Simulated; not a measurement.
A plane-wave DFT run (scalar-relativistic PAW potentials unless the input names others): input and command.

```yaml
crystal:
  lattice:
    - [3.5056135308, 0.0, 0.0]
    - [0.0, 3.5056135308, 0.0]
    - [0.0, 0.0, 3.5056135308]
  atoms:
    - { symbol: "Y", position: [0.0, 0.0, 0.0] }
    - { symbol: Zn, position: [0.5, 0.5, 0.5] }
basis:
  ecutwfc: 420
kpoints:
  mp_grid: { grid: [12, 12, 12], kspacing: 0.3 }
hamiltonian:
  xc: pbe
scf:
  occupations: { method: gaussian, width: 0.1 }
  max_iter: 75
output:
  forces: true
  eigenvalues: true
  stress: true
```

```bash
dft run input.yaml --threads 1 --pin off --max-ram 2560MiB --backend cpu --events-out ev --progress --plain --runs-dir out
```

Q: What is wrong with this input?

A: The program refuses it, because of a mesh typed together with a spacing (kpoints.mp_grid.kspacing: not typed → 0.3). Without that key it is accepted.

Abridged log:
```
Error: invalid value for `kpoints.mp_grid.kspacing`: mutually exclusive with `grid` — set one or the other
```